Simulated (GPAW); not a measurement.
The system is Se.

```
CELL_PARAMETERS angstrom
2.87329 0.02779 -0.07141
0.02779 2.74829 -0.05491
-0.07141 -0.05491 2.81011
ATOMIC_POSITIONS crystal
Se 0.00000 0.00000 0.00000
```

This isn't the form of Se at room conditions, which is trigonal, of chains.

The cell isn't the ideal one: cell sheared at random, sigma 0.03, atoms nudged by 0.01 Å.

| Quantity | Value |
| --- | --- |
| Program | GPAW 26.7.0 |
| Task | relaxation of cell and atoms |
| Functional | OLYP |
| Potentials or basis | PAW data sets generated in the run's folder for this functional |
| Cutoff | 780 eV |
| Basis | pw |
| k mesh | 9 × 10 × 9 |
| Occupations | fermi-dirac, width 0.05 eV |
| Spin | no spin polarisation |

At the start: pressure 1.6 GPa; volume 22.17 Å³/atom.

Q: How do energy, volume and symmetry change on relaxing?

A: Over 10 steps the energy falls by 14.4 meV/atom and the volume is 22.80 Å³/atom (+2.8 %); space group P4/mmm (No. 123, to 0.05 Å).

Step by step:
| step | energy change (eV) | largest force (eV/Å) | pressure (GPa) | volume (Å³) |
| --- | --- | --- | --- | --- |
| 1 | 0.0000 | 0.0000 | 1.55 | 22.17 |
| 2 | -0.0050 | 0.0000 | 0.92 | 22.37 |
| 3 | -0.0097 | 0.0000 | 0.00 | 22.73 |
| 4 | -0.0107 | 0.0000 | -0.28 | 22.86 |
| 5 | -0.0112 | 0.0000 | -0.27 | 22.87 |
| 6 | -0.0121 | 0.0000 | -0.04 | 22.80 |
| 7 | -0.0132 | 0.0000 | 0.30 | 22.68 |
| 8 | -0.0141 | 0.0000 | 0.47 | 22.61 |
| 9 | -0.0144 | 0.0000 | 0.29 | 22.68 |
| 10 | -0.0144 | 0.0000 | -0.04 | 22.80 |

Final structure:
```xyz
1
Lattice="2.9297 -0.0006 0.0006 0.0016 2.8082 0.0056 -0.0029 0.0075 2.7709" Properties=species:S:1:pos:R:3 pbc="T T T"
Se    0.0000    0.0000    0.0000
```

Caveat: the real-space grid changes only in steps as the cell moves.

Run time: the OLYP cell relaxation behind this took 7 min of wall time on one thread of AMD EPYC 7R43 (Zen 3). The host was shared with other jobs, which can slow a run.
